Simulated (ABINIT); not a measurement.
A run of ABINIT 10.8.3 (patched build):

The input run.abi:

```
# Pseudopotentials
pp_dirpath "./"
pseudos "Hg.LDA_PW-JTH.xml, S.LDA_PW-JTH.xml"

# Structure
acell 7.4582533622 7.4582533622 7.4582533622
rprim
     0.0000000000     0.7071067812     0.7071067812
     0.7071067812     0.0000000000     0.7071067812
     0.7071067812     0.7071067812     0.0000000000
ntypat 2
znucl 80 16
natom 2
typat 1 2
xcart
     0.0000000000     0.0000000000     0.0000000000
     2.7907650000     2.7907650000     2.7907650000 Angstrom

# Plane-wave basis
ecut 20.0
pawecutdg 40.0

# k points
kptopt 1
ngkpt 5 5 5
nshiftk 1
shiftk 0.0 0.0 0.0

# Exchange and correlation
ixc 7

# Bands and occupations
nband 13
occopt 3
tsmear 0.00183747

# SCF cycle
nstep 100
tolvrs 1.0e-9

# Output
iomode 3
prtwf 0
prteig 0
prtebands 0
enunit 2
prtden 1
prtvha 1
prtvclmb 1
prtpot 1
```

Potentials or basis: JTH PAW LDA v2.0.

Command:

```sh
$ abinit run.abi > log 2>&1
```

Hardware: 1 thread of Arm Neoverse V2, on a shared host.

How long does it take, and how much memory?

Run time: 12 s on 1 thread of Arm Neoverse V2 (shared host), peak memory 0.11 GiB. Counts: scf iterations 35, mpi ranks 1, k points 10, bands 13, plane waves 1266.
